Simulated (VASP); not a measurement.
The system is YSe.

```
Y Se
1.0
     0.00000    2.88477    2.88477
     2.88477    0.00000    2.88477
     2.88477    2.88477    0.00000
Y Se
1 1
Cartesian
  2.8848 2.8848 2.8848
  0.0000 0.0000 0.0000
```

| Property | Result |
| --- | --- |
| Program | VASP 6.6.1 |
| Task | relaxation of cell and atoms |
| Functional | PBE |
| Dispersion | D3(BJ) |
| Potentials or basis | VASP PAW PBE potentials, release 64 (Y_sv, Se) |
| Cutoff | 600 eV |
| k mesh | 12 × 12 × 12 |
| Occupations | gaussian, width 0.1 eV |
| Spin | no spin polarisation |

At the start: pressure -2.9 GPa; volume 24.01 Å³/atom.

Question: How do energy, volume and symmetry change on relaxing?

Answer: Over 3 steps the energy falls by 7.9 meV/atom and the volume is 23.15 Å³/atom (-3.6 %); space group Fm-3m (No. 225, to 0.05 Å).

Step by step:
```
step  energy change (eV)  largest force (eV/Å)  pressure (GPa)  volume (Å³)
   1              0.0000                0.0000           -2.85        48.01
   2             -0.0070                0.0000            2.41        45.11
   3             -0.0157                0.0000           -0.01        46.31
```

Final structure:
```
CELL_PARAMETERS angstrom
0.00000 2.85018 2.85018
2.85018 0.00000 2.85018
2.85018 2.85018 0.00000
ATOMIC_POSITIONS crystal
Y 0.50000 0.50000 0.50000
Se 0.00000 0.00000 0.00000
```

Caveat: pairwise dispersion overbinds metals, which lowers pressure and volume.

Cost: the PBE+D3(BJ) cell relaxation behind this (2 atoms in its input) needed 1.8 min of wall time on one MPI rank of Intel Xeon Platinum 8488C (Sapphire Rapids). Command: `mpirun -np 1 vasp_std > vasp.out`. The host was shared with other jobs, which can slow a run.
